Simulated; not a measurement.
A first try at a comparison of functionals at one structure of CsPbF3, space group Pm-3m, using the program through its Python package.

`cspbf3_xc.py`
```python
'''One structure of CsPbF3 under several functionals.'''

import csv

import dft as az


def main() -> None:
    lattice = az.Lattice.of(
        [4.7748, 0.0, 0.0],
        [0.0, 4.7748, 0.0],
        [0.0, 0.0, 4.7748],
    )
    sites = [
        ('Cs', [0.5, 0.5, 0.5]),
        ('Pb', [0.0, 0.0, 0.0]),
        ('F', [0.5, 0.0, 0.0]),
        ('F', [0.0, 0.5, 0.0]),
        ('F', [0.5, 0.5, 0.5]),
    ]
    system = az.Crystal(lattice=lattice)
    for symbol, position in sites:
        system = system.atom(symbol, position)

    calculation = (
        system.calculation()
        .occupations('Fixed')  # whole-number filling, right only where there is a gap
        .basis(450)  # cutoff of the orbital basis
        .kpoints(6, center='gamma')  # the mesh must be finer for metals
        .scf(max_iterations=60)
        .stress()
    )

    rows = []
    for value in ['blyp', 'pbesol', 'lda']:
        summary = calculation.functional(value).run().report
        rows.append((value, summary['free_energy_ev'] / len(summary['lattice']['sites']), summary['n_iterations'], sum(summary['stress_gpa'][i][i] for i in range(3)) / 3, summary['n_kpoints']))

    with open('xc.csv', 'w', newline='') as handle:
        writer = csv.writer(handle)
        writer.writerow(['functional', 'F/atom (eV)', 'iterations', 'P (GPa)', 'k-points'])
        writer.writerows([round(v, 5) if isinstance(v, float) else v for v in row] for row in rows)
    print(open('xc.csv').read())


if __name__ == '__main__':
    main()
```

Output of `python cspbf3_xc.py`:
```text
Traceback (most recent call last):
  File "cspbf3_xc.py", line 47, in <module>
    main()
    ~~~~^^
  File "cspbf3_xc.py", line 36, in main
    summary = calculation.functional(value).run().report
              ~~~~~~~~~~~~~~~~~~~~~~~~~~~~~~~~~^^
  ...
dft.RefusalError: atoms 0 (Cs) and 4 (F) coincide: fractional positions [0.5, 0.5, 0.5] and [0.5, 0.5, 0.5] are 0.00e0 Å apart, within the symmetry tolerance 1e-5 (fractional) on every axis — remove the duplicate or separate the sites (indices count the expanded atom list at the failing check: the typed cell's during the `space_group:` round-trip, otherwise the final one with `supercell:` and `defects:` applied)
```
(Library frames cut from the traceback.)

Why does it end like this?

The fault: two atoms stand on one site, or all but. The correction:

```diff
--- before
+++ after
@@ -18,3 +18,3 @@
         ('F', [0.0, 0.5, 0.0]),
-        ('F', [0.5, 0.5, 0.5]),
+        ('F', [0.0, 0.0, 0.5]),
     ]
```

With that change:

```console
$ python cspbf3_xc.py
functional,F/atom (eV),iterations,P (GPa),k-points
blyp,-4012.19598,6,5.57181,20
pbesol,-3949.21772,6,1.17852,20
lda,-3898.50287,6,-1.4381,20
```

Caveats:
- Pressure is positive in compression.
- Spin-orbit coupling, which matters for elements this heavy, is left out.
- The starting cell is as deposited in a crystallographic database; the results hold for this polymorph, which needn't be the stable one.
- Total energies of different functionals can't be compared; pressures, moments and gaps at this one structure can.
- Timing: 10 s on 1 thread of Arm Neoverse V2, with other jobs on the host, peak memory 0.45 GiB.
